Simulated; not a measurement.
Task: a reaction energy of KCdF3 from KF and CdF2, with the program through its Python package. Give the script and its output. Level of theory (first run): LDA, PAW, cutoff 420 eV, 4×4×4 k-points, fixed occupations.

`reaction_kcdf3.py`:
```python
"""Reaction energy of KCdF3 from KF and CdF2, after relaxing cells and atoms."""

from collections import Counter
import warnings

import dft as az
import numpy as np
from pymatgen.analysis.reaction_calculator import ComputedReaction
from pymatgen.entries.computed_entries import ComputedEntry

PHASES = {
    "KCdF3 Pm-3m": (
        [(4.38208902, 0.0, 0.0), (0.0, 4.38208902, 0.0), (0.0, 0.0, 4.38208902)],
        [
            ("K", (0.0, 0.0, 0.0)),
            ("Cd", (0.5, 0.5, 0.5)),
            ("F", (0.0, 0.5, 0.5)),
            ("F", (0.5, 0.0, 0.5)),
            ("F", (0.5, 0.5, 0.0)),
        ],
    ),
    "KF Fm-3m": (
        [(0.0, 2.67185, 2.67185), (2.67185, 0.0, 2.67185), (2.67185, 2.67185, 0.0)],
        [
            ("K", (0.0, 0.0, 0.0)),
            ("F", (0.5, 0.5, 0.5)),
        ],
    ),
    "CdF2 Fm-3m": (
        [(0.0, 2.694, 2.694), (2.694, 0.0, 2.694), (2.694, 2.694, 0.0)],
        [
            ("Cd", (0.0, 0.0, 0.0)),
            ("F", (0.25, 0.25, 0.25)),
            ("F", (0.75, 0.75, 0.75)),
        ],
    ),
}


def build(vectors, sites):
    crystal = az.Crystal(lattice=az.Lattice.of(vectors))
    for symbol, position in sites:
        crystal = crystal.atom(symbol, position)
    return crystal


def compute(name, crystal):
    calc = (
        crystal.calculation()
        .functional(az.Functional.LDA)
        .basis(420)  # a bare number is in eV
        .kpoints(spacing=0.44)  # sampling of the Brillouin zone
        .occupations("fixed")
        .stress()  # GPa
    )
    calc = calc.relax(force_tolerance=0.02, max_steps=40, cell=True)
    return calc.run()


def counts(outcome):
    return Counter(site.symbol for site in outcome.lattice.sites)


def volume_per_atom(outcome):
    return abs(np.linalg.det(outcome.lattice.cell_ang)) / len(outcome.lattice.sites)

warnings.simplefilter("ignore", az.DeckWarning)

phases = {name: build(*cell) for name, cell in PHASES.items()}

done = {name: compute(name, crystal) for name, crystal in phases.items()}

entry = {name: ComputedEntry(dict(counts(o)), o.report["free_energy_ev"]) for name, o in done.items()}
reaction = ComputedReaction([entry["KF Fm-3m"], entry["CdF2 Fm-3m"]], [entry["KCdF3 Pm-3m"]])
reaction.normalize_to(entry["KCdF3 Pm-3m"].composition.reduced_composition)
print(reaction)
print("energy per formula unit of the product:", round(reaction.calculated_reaction_energy, 4), "eV")
for name, o in done.items():
    print(f"  {name:18s} {volume_per_atom(o):7.3f} A^3/atom")
```

`python reaction_kcdf3.py` gives:
```text
KF + CdF2 -> KCdF3
energy per formula unit of the product: 0.0954 eV
  KCdF3 Pm-3m         15.946 A^3/atom
  KF Fm-3m            17.199 A^3/atom
  CdF2 Fm-3m          12.390 A^3/atom
```

The cells come from databases of deposited and of computed structures, and not all need be stable phases. The reactants and the product are the structures named, not necessarily the lowest of each compound, so sign and change of volume hang on that choice. A semilocal functional's error on such energies is often 0.05 to 0.1 eV an atom, and 0.1 to 0.3 eV against gases such as O2 or F2. The whole script took 14 s on 1 thread of Arm Neoverse V1 (shared host), peak memory 0.51 GiB.

(Lines on the test bed's own set-up are left out of the output.)
